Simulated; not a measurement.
Geometry optimisation: input, command and trajectory.

```yaml
crystal:
  lattice:
    - [-2.0524307369, 2.0524307369, 5.2896950489]
    - [2.0524307369, -2.0524307369, 5.2896950489]
    - [2.0524307369, 2.0524307369, -5.2896950489]
  atoms:
    - { symbol: Sr, position: [0.0, 0.0, 0.0] }
    - { symbol: Ni, position: [0.75, 0.25, 0.5] }
    - { symbol: Ni, position: [0.25, 0.75, 0.5] }
    - { symbol: As, position: [0.6421827232, 0.6421827232, 0.0] }
    - { symbol: As, position: [0.3578172768, 0.3578172768, 0.0] }
basis:
  ecutwfc: 420
kpoints:
  mp_grid: { grid: [12, 12, 12] }
hamiltonian:
  xc: pbe
scf:
  occupations: { method: gaussian, width: 0.1 }
output:
  forces: true
  stress: true
  eigenvalues: true
relax:
  adjacent_minimum: "off"
  f_tol: 0.01
  max_steps: 30
  cell: { stress_tol: 0.1, fix: [volume] }
```

```bash
dft run input.yaml --threads 2 --pin off --max-ram 5120MiB --backend cpu --events-out ev --progress --plain --runs-dir out
```

The calculation used an electronic-structure code, DFT PBE, scalar-relativistic, plane waves, PAW.

The volume is held at 0.97 times that of the relaxed cell.

Of 7 frames 6 are shown, positions in Å and forces in eV/Å; the SCF threshold varies from step to step. Steps run on the plane waves of an earlier cell, with a Pulay correction in the pressure. The basis is chosen afresh for the last frame, the zero of the energies, and at times for earlier ones too; energy and pressure step there, also at an unchanged geometry.

```xyz
5
Lattice="-2.0524 2.0524 5.2897 2.0524 -2.0524 5.2897 2.0524 2.0524 -5.2897" Properties=species:S:1:pos:R:3:forces:R:3 pbc="T T T" step=1 free_energy_over_end_meV_per_atom=2.90 pressure_GPa=2.94
Sr    0.0000    0.0000    0.0000    0.0000    0.0000    0.0000
Ni    0.0000    2.0524    2.6448    0.0000    0.0000    0.0000
Ni    2.0524    0.0000    2.6448    0.0000    0.0000    0.0000
As    0.0000    0.0000    6.7939    0.0000    0.0000   -0.2313
As    0.0000    0.0000    3.7855    0.0000    0.0000    0.2313
5
Lattice="-2.0570 2.0570 5.2664 2.0570 -2.0570 5.2664 2.0570 2.0570 -5.2664" Properties=species:S:1:pos:R:3:forces:R:3 pbc="T T T" step=2 free_energy_over_end_meV_per_atom=1.54 pressure_GPa=2.40
Sr    0.0000    0.0000    0.0000    0.0000    0.0000    0.0000
Ni    0.0000    2.0570    2.6332    0.0000    0.0000    0.0000
Ni    2.0570    0.0000    2.6332    0.0000    0.0000    0.0000
As    0.0000    0.0000    6.7495    0.0000    0.0000   -0.1164
As    0.0000    0.0000    3.7833    0.0000    0.0000    0.1164
5
Lattice="-2.0682 2.0682 5.2095 2.0682 -2.0682 5.2095 2.0682 2.0682 -5.2095" Properties=species:S:1:pos:R:3:forces:R:3 pbc="T T T" step=3 free_energy_over_end_meV_per_atom=0.35 pressure_GPa=1.54
Sr    0.0000    0.0000    0.0000    0.0000    0.0000    0.0000
Ni    0.0000    2.0682    2.6048    0.0000    0.0000    0.0000
Ni    2.0682    0.0000    2.6048    0.0000    0.0000    0.0000
As    0.0000    0.0000    6.6572    0.0000    0.0000    0.0071
As    0.0000    0.0000    3.7619    0.0000    0.0000   -0.0071
5
Lattice="-2.0797 2.0797 5.1518 2.0797 -2.0797 5.1518 2.0797 2.0797 -5.1518" Properties=species:S:1:pos:R:3:forces:R:3 pbc="T T T" step=4 free_energy_over_end_meV_per_atom=0.09 pressure_GPa=1.02
Sr    0.0000    0.0000    0.0000    0.0000    0.0000    0.0000
Ni    0.0000    2.0797    2.5759    0.0000    0.0000    0.0000
Ni    2.0797    0.0000    2.5759    0.0000    0.0000    0.0000
As    0.0000    0.0000    6.5744    0.0000    0.0000    0.0605
As    0.0000    0.0000    3.7292    0.0000    0.0000   -0.0605
5
Lattice="-2.0776 2.0776 5.1623 2.0776 -2.0776 5.1623 2.0776 2.0776 -5.1623" Properties=species:S:1:pos:R:3:forces:R:3 pbc="T T T" step=5 free_energy_over_end_meV_per_atom=0.01 pressure_GPa=1.22
Sr    0.0000    0.0000    0.0000    0.0000    0.0000    0.0000
Ni    0.0000    2.0776    2.5811    0.0000    0.0000    0.0000
Ni    2.0776    0.0000    2.5811    0.0000    0.0000    0.0000
As    0.0000    0.0000    6.5936    0.0000    0.0000    0.0151
As    0.0000    0.0000    3.7309    0.0000    0.0000   -0.0151
5
Lattice="-2.0790 2.0790 5.1555 2.0790 -2.0790 5.1555 2.0790 2.0790 -5.1555" Properties=species:S:1:pos:R:3:forces:R:3 pbc="T T T" step=7 free_energy_over_end_meV_per_atom=0.00 pressure_GPa=1.24
Sr    0.0000    0.0000    0.0000    0.0000    0.0000    0.0000
Ni    0.0000    2.0790    2.5777    0.0000    0.0000    0.0000
Ni    2.0790    0.0000    2.5777    0.0000    0.0000    0.0000
As    0.0000    0.0000    6.5872    0.0000    0.0000   -0.0047
As    0.0000    0.0000    3.7238    0.0000    0.0000    0.0047
```

It took 2.7 min on 2 threads of Arm Neoverse V1, with other jobs on the host, peak memory 0.75 GiB.

Spin polarisation was left out, and a magnetic state may lie lower.